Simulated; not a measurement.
A 3-atom cell of Na2Te started from a crystallographic database, relaxed with r2SCAN, was run under altered settings. All numbers are computed, without spin polarisation but where a row says otherwise.

```
CELL_PARAMETERS angstrom
0.00000 3.63908 3.63908
3.63908 0.00000 3.63908
3.63908 3.63908 0.00000
ATOMIC_POSITIONS crystal
Na 0.25000 0.25000 0.25000
Na 0.75000 0.75000 0.75000
Te 0.00000 0.00000 0.00000
```

The base run's other keys:
```yaml
kpoints:
  mp_grid: { grid: [4, 4, 4] }
hamiltonian:
  xc: hse06
scf:
  occupations: { method: fixed }
  n_extra_bands: 4
```

It takes 12 iterations with 1893 plane waves at 420 eV and 8 k points, and leaves a mean stress of +0.10 GPa. The gap over this mesh is 2.886 eV. It ran on 4 threads of Arm Neoverse N1, on a shared host.

Outcomes, with energy and stress as changes against the base:

| setting | outcome | ΔF (meV/atom) | Δ mean stress (GPa) | gap on the mesh (eV) | iterations | wall time |
| --- | --- | --- | --- | --- | --- | --- |
| PBE hybrid, exx coeff 0.35, omega 0.5 1/Å | converged | – | +0.1 | 2.622 | 11 | 17 s |
| PBE hybrid, exx coeff 0.5, omega 0.2078 1/Å | converged | – | -0.3 | 3.739 | 14 | 19 s |
| PBE hybrid, exx coeff 0.1, unscreened | converged | – | +0.2 | 2.651 | 9 | 15 s |
| PBE hybrid, exx coeff 0.75, unscreened | converged | – | -0.6 | 6.617 | 16 | 21 s |
| scf.occupations: methfessel_paxton 0.05 | converged | 0.0 | 0.0 | 2.886 | 12 | 17 s |

A dash marks a value that wasn't obtained or can't be compared. Stress is positive in compression. The base took 17 s.

- PBE hybrid, exx coeff 0.35, omega 0.5 1/Å. That is 35 % exact exchange, screened with ω = 0.5 1/Å, against HSE06's 25 % screened at 0.208 1/Å. The mean stress moves by +0.1 GPa and the gap on the mesh by -0.264 eV (to 2.622). Totals of different functionals aren't comparable.
- PBE hybrid, exx coeff 0.5, omega 0.2078 1/Å. That is 50 % exact exchange, screened with ω = 0.2078 1/Å, against HSE06's 25 % screened at 0.208 1/Å. The mean stress moves by -0.3 GPa and the gap on the mesh by +0.853 eV (to 3.739). Totals of different functionals aren't comparable.
- PBE hybrid, exx coeff 0.1, unscreened. That is 10 % exact exchange, at all ranges, against HSE06's 25 % screened at 0.208 1/Å. The mean stress moves by +0.2 GPa and the gap on the mesh by -0.235 eV (to 2.651). Totals of different functionals aren't comparable.
- PBE hybrid, exx coeff 0.75, unscreened. That is 75 % exact exchange, at all ranges, against HSE06's 25 % screened at 0.208 1/Å. The mean stress moves by -0.6 GPa and the gap on the mesh by +3.731 eV (to 6.617). Totals of different functionals aren't comparable.

Within 1 meV an atom, 0.1 GPa and 0.005 eV of the base stay: scf.occupations: methfessel_paxton 0.05.

No spin-orbit coupling is included; it can move band edges with weight on the heavy atoms by tenths of an eV.

The stress of a hybrid is loosely converged in these runs.

The meshes of the hybrids are coarse, so their gaps aren't converged to the digits shown.
